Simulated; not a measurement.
## TiS under changes of volume

One of the cells (14.870 Å³/atom); the others are scaled copies at fixed shape and fractional positions:

```xyz
2
Lattice="3.2672 0.0000 0.0000 -1.6336 2.8295 0.0000 0.0000 0.0000 3.2171" Properties=species:S:1:pos:R:3 pbc="T T T"
Ti    1.6336    0.9432    0.0000
S     0.0000    0.0000    1.6085
```

The cell comes from a database or a generator and needn't be the stable form of this composition.

```yaml
Program: an electronic-structure code
Functional: PBE
Potentials_or_basis: built-in PAW
Cutoff: "420 eV (not typed: the program's choice for these potentials)"
k_mesh: 9 × 9 × 8
Occupations: fermi-dirac, width 0.05 eV
Spin: no spin polarisation
```

```tsv
volume (Å³/atom)	energy over the lowest point (meV/atom)	pressure (GPa)
13.978	?	?
14.275	12.18	6.6
14.572	3.12	3.2
14.870	0.00	0.2
15.167	2.22	-2.5
15.465	9.22	-5.0
15.762	20.52	-7.1
```

Q: What does the run at 13.978 Å³/atom give?

A: Energy over the lowest point 27.86 meV/atom; pressure 10.4 GPa.

Worked out: A Birch-Murnaghan fit of order 3 (a polynomial in V^(-2/3)) to the other rows has its minimum at 14.89 Å³/atom with B0 = V·E''(V) = 143 GPa and B' = 4.4 at fixed shape and positions, which overstates the stiffness. It gives 27.84 meV/atom at 13.978 Å³/atom, against the run's 27.86, and -dE/dV = 10.4 GPa, against 10.4.

Energies are extrapolated to zero smearing.

Time and hardware: 7 timed runs behind this (PBE single point; inputs of 2 atoms) took 1.5 to 2.3 s of wall time each (median 2.1 s), on one thread of Intel Xeon at 2.3 GHz. Launch command: `dft run input.yaml --threads 1 --pin off --max-ram 3584MiB --backend cpu --events-out ev --progress --plain --runs-dir out`. The hosts were shared, and the program was a development build.
